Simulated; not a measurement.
Runs of the program on NbC (Niobocarbide). It takes space group Fm-3m (No. 225, cubic). The conventional cell has a = 4.469 Å, b = 4.469 Å, c = 4.469 Å, α = 90.00°, β = 90.00°, γ = 90.00°. Around Nb (site symmetry m-3m) lie 6 C at 2.23 Å. Around C (site symmetry m-3m) lie 6 Nb at 2.23 Å.

| task | level | potentials or basis | spin | cell | k mesh | cutoff (eV) | pressure (GPa) | relaxed volume (Å³/atom) |
| --- | --- | --- | --- | --- | --- | --- | --- | --- |
| relaxation of cell and atoms | RPBE+D3(BJ) | all-electron LAPW, scalar-relativistic | off | relaxed | 10 × 10 × 10 | - | 0.0 | 9.97 |
| band structure | revPBE | all-electron LAPW, scalar-relativistic | off | as given | 10 × 10 × 10 | 288 | (b) | - |
| band structure | LDA | all-electron LAPW, relativistic spinors | SOC, no magnetisation | as given | 7 × 7 × 7 | 291 | -8.9 | - |
| relaxation of cell and atoms | BLYP+D3(BJ) | all-electron LAPW, scalar-relativistic | off | relaxed | 10 × 10 × 10 | - | 0.0 | 11.05 |
| relaxation of cell and atoms | RPBE | all-electron LAPW, scalar-relativistic | off | relaxed | 10 × 10 × 10 | - | 0.0 | 11.42 |
| band structure | LDA | all-electron LAPW, scalar-relativistic | off | as given | 10 × 10 × 10 | 288 | (a) | - |
| relaxation of cell and atoms | revPBE+D4 | all-electron LAPW, scalar-relativistic | off | relaxed | 10 × 10 × 10 | - | 0.0 | 11.01 |

Alike in all rows: smearing fermi-dirac 0.05 eV; basis error allowed 0.001 eV/atom.

Q: Estimate the missing entries.

A: (a) -9.0; (b) 5.9.

Caveats: the volume moved by -11 % from the deposited cell, more than functionals usually miss (some runs); the k mesh is thin for a metal, which can move the energy by tens of meV per atom (some runs).

Runs at the PBE level aren't shown here.

Wall-clock times with 2 atoms in the input: LDA band structure, 9.9 s; revPBE band structure, 13 s; RPBE cell relaxation, 20 s; BLYP+D3(BJ) cell relaxation, 22 s; RPBE+D3(BJ) cell relaxation, 24 s; revPBE+D4 cell relaxation, 27 s; LDA band structure with spin-orbit coupling, 48 s. They ran on one thread of Arm Neoverse V2 or Intel Xeon Platinum 8259CL (Skylake/Cascade Lake). This isn't a like-for-like benchmark. The hosts were shared with other jobs. The program was a development build.
